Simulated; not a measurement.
## LaSi3Rh under changes of volume

One of the cells (17.992 Å³/atom); the others are scaled copies at fixed shape and fractional positions:

```
CELL_PARAMETERS angstrom
-2.13487 2.13487 4.93463
2.13487 -2.13487 4.93463
2.13487 2.13487 -4.93463
ATOMIC_POSITIONS crystal
La 0.99950 0.99950 0.00000
Rh 0.65453 0.65453 0.00000
Si 0.76202 0.26202 0.50000
Si 0.26202 0.76202 0.50000
Si 0.41193 0.41193 0.00000
```

The cell is a database's computed one.

```yaml
Program: an electronic-structure code
Functional: PBE
Potentials_or_basis: built-in PAW
Cutoff: "420 eV (not typed: the program's choice for these potentials)"
k_mesh: 9 × 9 × 9
Occupations: fermi-dirac, width 0.05 eV
Spin: no spin polarisation
```

```csv
volume (Å³/atom),energy over the lowest point (meV/atom),pressure (GPa),largest force (eV/Å)
16.913,36.46,10.2,0.368
17.273,?,?,?
17.632,5.54,3.8,0.157
17.992,0.00,1.2,0.064
18.352,0.18,-1.3,0.021
18.712,5.50,-3.4,0.099
19.072,15.42,-5.4,0.171
```

Task: What does the run at 17.273 Å³/atom give?

Result: Energy over the lowest point 17.45 meV/atom; pressure 6.8 GPa; largest force 0.258 eV/Å.

Worked out: A Birch-Murnaghan fit of order 3 (a polynomial in V^(-2/3)) to the other rows has its minimum at 18.16 Å³/atom with B0 = V·E''(V) = 122 GPa and B' = 4.5 at fixed shape and positions, which overstates the stiffness. It gives 17.43 meV/atom at 17.273 Å³/atom, against the run's 17.45, and -dE/dV = 6.8 GPa, against 6.8.

Energies are extrapolated to zero smearing.

Timing: 7 timed runs behind this (PBE single point; inputs of 5 atoms) needed 8.4 to 13 s of wall time each (median 9.4 s), on 2 threads of Arm Neoverse V2. Launch command: `dft run input.yaml --threads 2 --pin off --max-ram 5120MiB --backend cpu --events-out ev --progress --plain --runs-dir out`. The hosts were shared, so the times are rough. The program was a development build.
